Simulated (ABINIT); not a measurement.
The system is NbAgO3.

```xyz
5
Lattice="4.0240 0.0000 0.0000 0.0000 4.0240 0.0000 0.0000 0.0000 4.0240" Properties=species:S:1:pos:R:3 pbc="T T T"
Ag    2.0120    2.0120    2.0120
Nb    0.0000    0.0000    0.0000
O     0.0000    0.0000    2.0120
O     0.0000    2.0120    0.0000
O     2.0120    0.0000    0.0000
```

The cell comes from a database or a generator and needn't be the stable form of this composition.

Base run:

```yaml
Program: ABINIT 10.8.3 (patched build)
Functional: TB-mBJ
Potentials_or_basis: JTH PAW LDA v2.0
Cutoff: 762 eV
k_mesh: 7 × 7 × 7
Occupations: fermi-dirac, width 0.05 eV
Spin: no spin polarisation
```

Its results: band gap on the k mesh 1.59 eV, direct.

Problem. After a change of settings the same cell gave: band gap on the k mesh 1.78 eV, indirect (least direct gap 1.93 eV). Which change was it?
A. functional from TB-mBJ to PBEsol; potentials or basis from JTH PAW LDA v2.0 to PseudoDojo NC SR PBEsol v0.4.1 standard; cutoff from 762 eV to 1143 eV; valence electrons from 42 to 50
B. functional from TB-mBJ to LDA; cutoff from 762 eV to 626 eV; fine-grid cutoff from 1360.57 eV to 1224.51 eV
C. functional from TB-mBJ to r2SCAN; potentials or basis from JTH PAW LDA v2.0 to JTH PAW PBE v2.0

Solution. C.

Caveats: the constant c of TB-mBJ comes from the pseudo density here, which moves gaps by up to 0.3 eV between sets of potentials (some runs).

Wall-clock times with 5 atoms in the input: LDA band structure, 29 s; PBEsol band structure, 91 s; r2SCAN band structure, 1.9 min; TB-mBJ band structure, 3.7 min. They ran on 4 MPI ranks of Arm Neoverse V2. Launch command: `mpirun --bind-to none -np 4 abinit run.abi > log 2>&1`. The times give a sense of scale, and aren't a controlled comparison. The hosts were shared, so the times are rough.
